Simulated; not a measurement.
MoSe₂, DFT, PBEsol, PAW with the program's default frozen-core files, scalar-relativistic, run on 1 thread of Arm Neoverse V1 on a shared host.

The cell comes from COD entry 1528933, which wasn't checked; take it as a given geometry. The listed cell was then made from it by scaling, straining or moving an atom.

Command: `dft run input.yaml --threads 1 --pin off --max-ram 4096MiB --backend cpu --events-out ev --progress --plain --runs-dir out`

```yaml
crystal:
  lattice:
    - [1.6514694282, 0.9534763189, 6.4854752408]
    - [-1.6514694282, 0.9534763189, 6.4854752408]
    - [0.0, -1.9069526378, 6.4854752408]
  atoms:
    - { symbol: Mo, position: [0.6667, 0.6667, 0.6667] }
    - { symbol: Se, position: [0.2503666667, 0.2503666667, 0.2503666667] }
    - { symbol: Se, position: [0.4167, 0.4167, 0.4167] }
kpoints:
  mp_grid: { grid: [14, 14, 14] }
scf:
  occupations: { method: fermi_dirac, width: 0.08 }
hamiltonian:
  xc: pbesol
  pseudopotentials: { kind: paw }
output:
  forces: true
  stress: true
  eigenvalues: true
  efg: { contact_densities: true }
```

(1) How large is the problem that the program sets up?

(2) Estimate the wall time and the peak memory.

(3) And the same cell and mesh by crystal-made all-electron datasets, asked for forces, stress, eigenvalues, efg, on the same hardware?

Results:

(1) 288 irreducible k-points, 1233 plane waves at Γ, 28 bands.

(2) 41 s of wall time for 7 SCF iterations, with a peak of 0.64 GiB. Times on shared machines scatter by tens of per cent.

(3) 2.5 min, peak memory 1.5 GiB.
